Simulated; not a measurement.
Theory: DFT PBE, scalar-relativistic, plane waves, PAW. All cells share a 420 eV cutoff and Γ-centred k meshes spaced at most about 0.3 Å⁻¹ (about 0.25 or finer for metals, 2π included). Spin is collinear.

These are static total energies at zero pressure.

Compare these two cells of Cr2CoO4, each relaxed at this level.

A. (opposed moments near 2.0 μB on the magnetic atoms, averaged by element; signs in the order of the file + + − 0 0 0 0)

```
CELL_PARAMETERS angstrom
4.55411 0.00000 0.00000
0.00000 4.55411 0.00000
0.00000 0.00000 4.13649
ATOMIC_POSITIONS crystal
Cr 0.00000 0.50000 0.50000
Cr 0.50000 0.00000 0.50000
Co 0.00000 0.00000 0.00000
O 0.75848 0.75848 0.27616
O 0.24152 0.75848 0.72384
O 0.24152 0.24152 0.27616
O 0.75848 0.24152 0.72384
```

B. (opposed, unequal moments (Cr +2.2, Co -0.7 μB) on the magnetic atoms, averaged by element; signs in the order of the file + + − 0 0 0 0)

```
CELL_PARAMETERS angstrom
2.66266 -3.04604 0.00000
2.66266 3.04604 0.00000
0.00000 0.00000 5.40785
ATOMIC_POSITIONS crystal
Cr 0.50000 0.50000 0.00000
Cr 0.50000 0.50000 0.50000
Co 0.00000 0.00000 0.50000
O 0.74860 0.74860 0.25930
O 0.25140 0.25140 0.25930
O 0.25140 0.25140 0.74070
O 0.74860 0.74860 0.74070
```

Question: Which would you expect to be lower, and how large is the difference?

Answer: A is lower, by 255 meV/atom. A has space group P-42m (No. 111), 12.3 Å³/atom and no gap on its mesh; B has space group Cmmm (No. 65), 12.5 Å³/atom and no gap. In A, around Cr lie 4 O at 1.86 Å; Co is surrounded by 4 O at 1.93 Å; around O lie 2 Cr at 1.86 Å and 1 Co at 1.93 Å. In B, Cr on its first site is surrounded by 4 O at 1.93 Å; around Co lie 4 O at 1.87 Å and 2 Cr at 2.66 Å; O has 2 Cr at 1.86–1.93 Å and 1 Co at 1.87 Å; 1 more site not described. Both come from invented guesses. The lowest form computed isn't among them: it has the spinel type, space group Fd-3m (No. 227), 10.4 Å³/atom, is reached from a cell as deposited in COD and lies 251 meV/atom below the best shown.

In such compounds of Co and Cr a zero gap at this level may well be an artefact, since no Hubbard U is applied. The magnetic state reached may not be the lowest. Cells relaxed within their symmetry can be saddle points. Some structure types and database cells were kept out of the candidates from the start, so a known form may be missing.
